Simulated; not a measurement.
TiGa$_{3}$: enthalpy under pressure, worked through

Computed with DFT r2SCAN, scalar-relativistic, plane waves, PAW. Run with 500 eV cutoff, 16×16×16 k-mesh, Gaussian smearing of 0.10 eV, no spin polarisation.

Starting point, cell and atoms relaxed:

```
Ti Ga
1.0
    -1.88071    1.88071    4.36624
     1.88071   -1.88071    4.36624
     1.88071    1.88071   -4.36624
Ti Ga
1 3
Cartesian
  0.0000 0.0000 0.0000
  0.0000 0.0000 4.3662
  0.0000 1.8807 2.1831
  1.8807 0.0000 2.1831
```

Cell and atoms were relaxed at each target pressure within the start's symmetry (I4/mmm), at zero temperature; other phases can be more stable under pressure. H = E + PV with P the target; E is the free energy at the smearing used, whose derivative the pressure is, per atom and counted from zero pressure. The mesh named is that at zero pressure; some other pressures ran on another.

```
P (GPa) V (Å³/atom) E − E0 (meV) H − H0 (meV)
      0       15.444           0.0           0.0
      1       15.312           0.4          96.0
      4       14.938           6.2         379.1
     12       14.150          44.6        1104.4
     25       13.203         151.6        2211.8
     50       11.989         428.9        4170.2
     90       10.768         949.9        6998.7
```

Question: Thermodynamics gives dH/dP = V along a relaxed path. Integrate V over P by the trapezoid rule and compare with the computed enthalpies.

Answer: With 1 eV/Å³ = 160.22 GPa, each step adds the mean volume times ΔP / 160.22:
| P (GPa) | ∫V dP (meV) | H − H0 (meV) | difference (meV) |
| --- | --- | --- | --- |
| 1 | 96.0 | 96.0 | 0.0 |
| 4 | 379.2 | 379.1 | 0.1 |
| 12 | 1105.4 | 1104.4 | 1.0 |
| 25 | 2215.1 | 2211.8 | 3.3 |
| 50 | 4180.5 | 4170.2 | 10.3 |
| 90 | 7021.3 | 6998.7 | 22.6 |

V(P) curves upward, so the trapezoid rule runs high; integrating a smooth curve through the same points (P as a polynomial of degree 4 in ln V) puts that excess at about 22.4 meV at 90 GPa, against the 22.6 meV found.

Question: At 90 GPa, how much of the enthalpy change is stored energy and how much is the PV term?

Answer: E rises by 950 meV/atom and PV is 90 × 10.768 / 160.22 = 6049 meV/atom, so PV makes 86 % of ΔH. So between rival structures at high pressure a small difference in volume can outweigh the difference in energy: 1 % of this volume is worth 60.5 meV/atom at this pressure.

Question: What bulk modulus do the lowest pressures give?

Answer: From the pressures that the runs reached, -0.99 GPa (15.582 Å³) and 0.97 GPa (15.312 Å³), B = −ΔP/Δln V = 1.96 / 0.0175 = 112 GPa, a mean over that range.

Timing: 8 of the runs behind this (inputs of 4 atoms) took 2.4 to 3.7 min of wall time each (median 3.4 min), on one thread of Intel Xeon 6975P-C (Granite Rapids) or virtual AMD Turin (Zen 5). Among them: r2SCAN cell relaxation, 3.7 min. Launch command: `dft run input.yaml --threads 1 --pin off --max-ram 2560MiB --backend cpu --events-out ev --progress --plain --runs-dir out`. The hosts were shared, and the program was a development build.
